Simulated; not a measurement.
# TeH2O4: ¹⁷O NMR of the central transition

Cell: a Materials Project structure (computed, not necessarily an observed phase), taken as it stands.

Space group Pc (No. 7); a = 5.9490, b = 4.9704, c = 5.2657 Å, β = 112.28°.

| site | Wyckoff | site symmetry | x | y | z |
| --- | --- | --- | --- | --- | --- |
| Te | 2a | 1 | 0.0020 | 0.2505 | 0.4749 |
| H3 | 2a | 1 | 0.6208 | 0.0733 | 0.4949 |
| H4 | 2a | 1 | 0.3808 | 0.5145 | 0.2481 |
| O7 | 2a | 1 | 0.6693 | 0.1188 | 0.3394 |
| O8 | 2a | 1 | 0.3321 | 0.6161 | 0.0736 |
| O11 | 2a | 1 | 0.1120 | 0.9377 | 0.3257 |
| O12 | 2a | 1 | 0.8949 | 0.4320 | 0.1211 |

One atom of each set is listed.

The numbers come from a DFT calculation (PBE, plane waves and PAW, scalar-relativistic, 420 eV cutoff, Γ-centred 4×5×5 k-points, Fermi–Dirac smearing 0.02 eV).

¹⁷O has I = 5/2 and Q = -25.58 mb (Pyykkö 2018); at 28.2 T its Larmor frequency is ν₀ = 162.8 MHz. Only the quadrupole interaction is simulated: positions count from each site's isotropic chemical shift, and J coupling is left out, as are shift anisotropy and dipolar coupling, which fast spinning averages.

(1) Give C_Q, η, the quadrupolar product P_Q = |C_Q|(1 + η²/3)^½, the second-order isotropic shift and the breadth of the pattern (fast magic-angle spinning) for each O site.

## Answers

(1) 

```json
{"site": "O7", "first shell": "1 H at 0.99 Å, 1 Te at 1.95 Å; also 1 H at 1.97 Å", "C_Q (MHz)": "8.97", "η": "0.75", "P_Q (MHz)": "9.79", "δ_QIS (ppm)": "-21.7", "breadth (kHz)": "8.06"}
{"site": "O8", "first shell": "1 H at 0.99 Å, 1 Te at 1.95 Å; also 1 H at 1.95 Å", "C_Q (MHz)": "8.94", "η": "0.73", "P_Q (MHz)": "9.70", "δ_QIS (ppm)": "-21.3", "breadth (kHz)": "7.94"}
{"site": "O11", "first shell": "2 Te at 1.95–1.96 Å, angle 136°", "C_Q (MHz)": "-9.51", "η": "0.63", "P_Q (MHz)": "10.1", "δ_QIS (ppm)": "-23.2", "breadth (kHz)": "8.71"}
{"site": "O12", "first shell": "2 Te at 1.95–1.96 Å, angle 135°", "C_Q (MHz)": "-9.44", "η": "0.62", "P_Q (MHz)": "10.0", "δ_QIS (ppm)": "-22.7", "breadth (kHz)": "8.56"}
```

δ_QIS = −(ν_Q²/30ν₀²)[I(I+1) − 3/4](1 + η²/3) × 10⁶ ppm with ν_Q = 3|C_Q|/[2I(2I−1)]; it falls as 1/B₀² in ppm, and the breadth as 1/B₀ in kHz.

At O11 and O12 V_zz runs parallel to the line that joins its two neighbours (within 1°) in each case. At O8 V_zz stands upright on the plane of its two bonds (within 4°).

Without spin–orbit coupling the gradients at and beside Te can be off by some per cent, at some sites by more.

Hardware: 1 thread of AMD EPYC 9R45 (Zen 5) (x86_64; 90 cores open to the job, memory cap 2.5 GiB, no GPU), a shared host with a load of 0.5 a core. Wall time 17 s, CPU time 17 s, peak memory 0.61 GiB.
